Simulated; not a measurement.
**AlClO: forces, levels, charges and fields**

One self-consistent run on AlClO (a database structure at a slightly changed volume), nothing relaxed, to see its forces and stress, its levels, and how its atoms share the electrons.

Computed, not measured: unnamed code, DFT, PBE, no spin polarisation, plane waves, PAW.

## 1. The cell

The structure is orthorhombic, space group Pmmn (No. 59). Conventional cell: a = 3.647 Å, b = 3.657 Å, c = 7.748 Å, α = 90.00°, β = 90.00°, γ = 90.00°. Around Al (site symmetry mm2) lie 4 O at 1.83 to 2.08 Å and 2 Cl at 2.55 Å. O (site symmetry mm2) is surrounded by 4 Al at 1.83 to 2.08 Å. Cl (site symmetry mm2) has 2 Al at 2.55 Å as nearest neighbours.

In its conventional cell, by symmetry (the run takes the cell typed in the input):

```cif
data_structure
_symmetry_space_group_name_H-M 'Pmmn:1'
_symmetry_Int_Tables_number 59
_cell_length_a 3.6469
_cell_length_b 3.6570
_cell_length_c 7.7483
_cell_angle_alpha 90.000
_cell_angle_beta 90.000
_cell_angle_gamma 90.000
_cell_volume 103.34
loop_
_atom_site_label
_atom_site_type_symbol
_atom_site_symmetry_multiplicity
_atom_site_Wyckoff_symbol
_atom_site_fract_x
_atom_site_fract_y
_atom_site_fract_z
_atom_site_occupancy
Al1 Al 2 b 0.00000 0.50000 0.07000 1
O1 O 2 a 0.50000 0.50000 0.94000 1
Cl1 Cl 2 a 0.50000 0.50000 0.30000 1
```

Its first density is an earlier solution for the same cell, read from a checkpoint.

## 2. The run

File input.yaml:

```yaml
crystal:
  lattice:
    - [3.656973, 0.0, 0.0]
    - [0.0, 3.646871, 0.0]
    - [0.0, 0.0, 7.748339]
  atoms:
    - { symbol: Al, position: [0.0, 0.5, 0.07] }
    - { symbol: Al, position: [0.5, 0.0, 0.93] }
    - { symbol: O, position: [0.0, 0.0, 0.94] }
    - { symbol: O, position: [0.5, 0.5, 0.06] }
    - { symbol: Cl, position: [0.0, 0.0, 0.3] }
    - { symbol: Cl, position: [0.5, 0.5, 0.7] }
  symmetry: { tolerance: 0.0003 }
kpoints:
  mp_grid: { grid: [7, 7, 4], shift: [0, 0, 0] }
  band_path:
    path:
      - [0.0, 0.0, 0.0]
      - [0.0, 0.5, 0.0]
      - [-0.5, 0.5, 0.0]
      - [-0.5, 0.0, 0.0]
      - [0.0, 0.0, 0.0]
      - [0.0, 0.0, 0.5]
      - [0.0, 0.5, 0.5]
      - [-0.5, 0.5, 0.5]
      - [-0.5, 0.0, 0.5]
      - [0.0, 0.0, 0.5]
      - [0.0, 0.5, 0.0]
    npoints: 6
magnetization:
  spin_polarized: false
scf:
  occupations: { method: fermi_dirac }
  lower_state_search: "off"
  max_iter: 200
hamiltonian:
  pseudopotentials: { kind: paw }
  xc: pbe
basis:
  ecutwfc: 420
  fft_grid_basis: typed
output:
  forces: true
  stress: true
  eigenvalues: true
  bader: true
  populations: true
  elf: true
  write_potential: true
  volumetric_format: npy
  dos:
    e_range: [-12, 8]
    de: 0.05
    projected: { site_lists: { Al: [Al], Cl: [Cl], O: [O] } }
checkpoint:
  read: saved_state
```

**Question.** What will these runs give? Wanted: largest force; pressure; gap; least direct gap; Bader charges.

The runs gave:

```
                                      quantity                          value
                                 largest force               2.707 eV/Å on Al
                                      pressure                       -4.9 GPa
formation energy (elements from separate runs)                  -2.05 eV/atom
                           gap (mesh and path)              3.24 eV, indirect
                              least direct gap                        3.40 eV
                                 Bader charges  Al +2.49, O -1.73, Cl -0.76 e
```

In words: It is gapped: 3.24 eV, with the least direct gap at 3.40 eV; within 0.7 eV of the edges the states project mainly on Cl p (86 %) below and Al s (49 %), O s (17 %) and Cl p (17 %) above. Gaps from semilocal functionals tend to lie below the measured ones. Forces reach 2.7 eV/Å, so the geometry is far from rest and the levels are not those of the relaxed cell. At -4.9 GPa the cell is stretched and would shrink, and unequal principal stresses would change its shape. At the density minimum between Cl and O (2.79 Å) the ELF is 0.09 and the density 0.18 e/Å³, a closed-shell (ionic or weak) contact. Against the elements' reference phases (Al fcc, O2 molecule, Cl2 molecule; separate runs with the same functional) the formation energy is -2.05 eV per atom, a bound cell by that test.

Time and hardware: the run behind this (6 atoms in its input) took 79 s of wall time on one thread (processor not recorded). The program was a development build.
